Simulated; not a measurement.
ThTe:

```
Th Te
1.0
     3.84247   -0.01904   -0.02082
    -0.01904    3.83348   -0.00249
    -0.02082   -0.00249    3.83827
Th Te
1 1
Direct
  0.50000 0.50000 0.50000
  0.00000 0.00000 0.00000
```

The cell isn't the ideal one: cell strained at random at fixed volume.

* Program: an electronic-structure code
* Task: relaxation of cell and atoms
* Functional: revPBE
* Dispersion: D4
* Potentials or basis: all-electron LAPW, relativistic spinors
* Basis error allowed: 0.001 eV/atom
* k mesh: 5 × 5 × 5
* Occupations: gaussian, width 0.05 eV
* Spin: spin-orbit coupling, no magnetisation

At the start: volume 28.27 Å³/atom.

Q: How do energy, volume and symmetry change on relaxing?

A: Over 4 steps the energy falls by 6.0 meV/atom and the volume is 27.54 Å³/atom (-2.6 %); space group Pm-3m (No. 221, to 0.05 Å).

The path:
```tsv
step	energy change (eV)	largest force (eV/Å)	volume (Å³)
1	0.0000	0.0000	56.53
2	-0.0117	0.0000	55.23
3	-0.0120	0.0000	55.08
4	-0.0120	0.0000	55.08
```

Final structure:
```
Th Te
1.0
     3.80462   -0.00127   -0.00139
    -0.00126    3.80498   -0.00004
    -0.00139   -0.00004    3.80481
Th Te
1 1
Direct
  0.50000 0.50000 0.50000
  0.00000 0.00000 0.00000
```

Caveat: the k mesh is thin for a metal, which can move the energy by tens of meV per atom.

Time and hardware: the revPBE+D4 cell relaxation with spin-orbit coupling behind this (2 atoms in its input) took 5.8 min (wall time) on 2 threads of Arm Neoverse V1, with a peak memory of 0.76 GiB. Launch command: `dft run input.yaml --threads 2 --pin off --max-ram 6144MiB --backend cpu --events-out ev --progress --plain --runs-dir out`. The host was shared, so the time is rough. The program was a development build.
